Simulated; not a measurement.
Runs of the program on SrFe2As2. It takes space group Fmmm (No. 69, orthorhombic). Conventional cell: a = 5.518 Å, b = 5.578 Å, c = 12.296 Å, α = 90.00°, β = 90.00°, γ = 90.00°. Sr (site symmetry mmm) has 8 As at 3.24 to 3.27 Å and 8 Fe at 3.65 Å as nearest neighbours. Around As (site symmetry mm2) lie 4 Fe at 2.39 Å. Fe (site symmetry 222) is surrounded by 4 As at 2.39 Å.

```csv
level,spin,k mesh,gap on the mesh (eV),pressure (GPa),moment (μB),largest force (eV/Å)
RPBE,"collinear, ferromagnetic start",7 × 7 × 7,none,2.2,0.00,0.49
PBEsol,"non-collinear, ferromagnetic start, SOC",5 × 5 × 5,none,-8.9,1.29,1.36
LDA,"collinear, ferromagnetic start",7 × 7 × 7,none,(a),0.00,(b)
PBE,"non-collinear, ferromagnetic start, SOC",5 × 5 × 5,none,-4.5,(c),1.03
```

Alike in all rows: task band structure; potentials or basis built-in PAW; cell as given; cutoff (eV) 420; smearing fermi-dirac 0.05 eV.

Problem. Estimate the missing entries.

Solution. (a) -10.0; (b) 1.51; (c) 1.37.

Caveats: the PAW data sets come from PBE, with cores solved anew for the run's functional, which leaves a small shift of forces and pressure (some runs); forces of over 1 eV/Å show positions far from the minimum, so gaps and moduli don't describe the material at rest (some runs); the starting moments weren't kept (some runs); the thresholds are loose for stress (some runs).

A k mesh can miss the band edges, and rows without SOC leave out spin-orbit coupling on As, Sr.

A gap of «none» marks a metal or a gap under the smearing width.

Wall time of the runs with 5 atoms in the input: LDA band structure, 2.1 min; PBEsol band structure with spin-orbit coupling, 5 min; RPBE band structure, 6 min; PBE band structure with spin-orbit coupling, 6.1 min. They ran on 2 threads of Intel Xeon Platinum 8488C (Sapphire Rapids). Each time covers all that its run computed. The hosts were shared with other jobs. The program was a development build.
